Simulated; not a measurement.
This run on TiAu needs a look.

input.yaml

```yaml
crystal:
  lattice:
    - [3.254, 0.0, 0.0]
    - [0.0, 3.254, 0.0]
    - [0.0, 0.0, 3.254]
  atoms:
    - { symbol: Au, position: [0.0, 0.0, 0.0] }
    - { symbol: Ti, position: [0.5, 0.5, 0.5] }
hamiltonian:
  xc: r2scan
  pseudopotentials: { kind: paw }
  hubbard: { sites: [{ species: Ti, l: f, u_eff: 4.0 }] }
kpoints:
  mp_grid: { grid: [8, 8, 8] }
scf:
  occupations: { method: fermi_dirac, width: 0.05 }
  max_iter: 75
output:
  forces: true
  stress: true
  eigenvalues: true
relax:
  f_tol: 0.01
  max_steps: 40
  cell: { stress_tol: 0.05 }
```

Potentials or basis: built-in PAW.

Launch:

```sh
$ dft run input.yaml --threads 2 --pin off --max-ram 5632MiB --backend cpu --events-out ev --progress --plain --runs-dir out
```

Output:

```text
Error: inconsistent input (hamiltonian.hubbard.sites[].l, hamiltonian.hubbard.sites[].shell): the file of Ti doesn't list 4f, and it can't be added: PBE doesn't bind the shell 4f of the free atom, whose level lies at +1.05 eV. Type an atom or ion with it (hamiltonian.pseudopotentials.projection_atoms), take another file or name another shell
```

Q: What happened, and what is wrong with the input?

A: The input was rejected before any iteration. The input holds a flaw that was put in on purpose: a U on a shell that isn't there (hamiltonian.hubbard = {"sites": [{"species": "Ti", "l": "f", "u_eff": 4.0}]}).

A sound run on the same cell differs in these lines of the main input:
```diff
@@ -12 +11,0 @@
-  hubbard: { sites: [{ species: Ti, l: f, u_eff: 4.0 }] }
@@ -17 +15,0 @@
-  max_iter: 75
```
